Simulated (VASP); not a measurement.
Li3BrO, 5 atoms in the cell. The structure is cubic, space group Pm-3m (No. 221). The conventional cell has a = 3.987 Å, b = 3.987 Å, c = 3.987 Å, α = 90.00°, β = 90.00°, γ = 90.00°. Li (site symmetry 4/mmm) is surrounded by 2 O at 1.99 Å. Br (site symmetry m-3m) is surrounded by 12 Li at 2.82 Å. Around O (site symmetry m-3m) lie 6 Li at 1.99 Å. 

```yaml
Program: VASP 6.6.1
Task: single point
Functional: PBE
Potentials_or_basis: VASP PAW PBE potentials, release 64 (Li_sv, Br, O)
Cutoff: 520 eV
k_mesh: 6 × 6 × 6
Occupations: gaussian, width 0.02 eV
Spin: no spin polarisation
Dipole_correction: no
Further_INCAR_settings: ALGO = Normal; EDIFF = 1e-06; NBANDS = 19
```

Potentials or basis: VASP PAW PBE potentials, release 64 (Li_sv, Br, O).

Run with:

```sh
$ cat potpaw_PBE.64/Li_sv/POTCAR potpaw_PBE.64/Br/POTCAR potpaw_PBE.64/O/POTCAR > POTCAR
$ mpirun -np 1 vasp_std > vasp.out
```

Hardware: 1 thread of Intel(R) Xeon(R) 6975P-C (Granite Rapids) (shared host).

Question: Estimate the wall time of this run.

Answer: Wall time 9.9 s on 1 thread of Intel(R) Xeon(R) 6975P-C (Granite Rapids) (shared host), peak memory 0.17 GiB. Counts: scf iterations 14, k points 20.
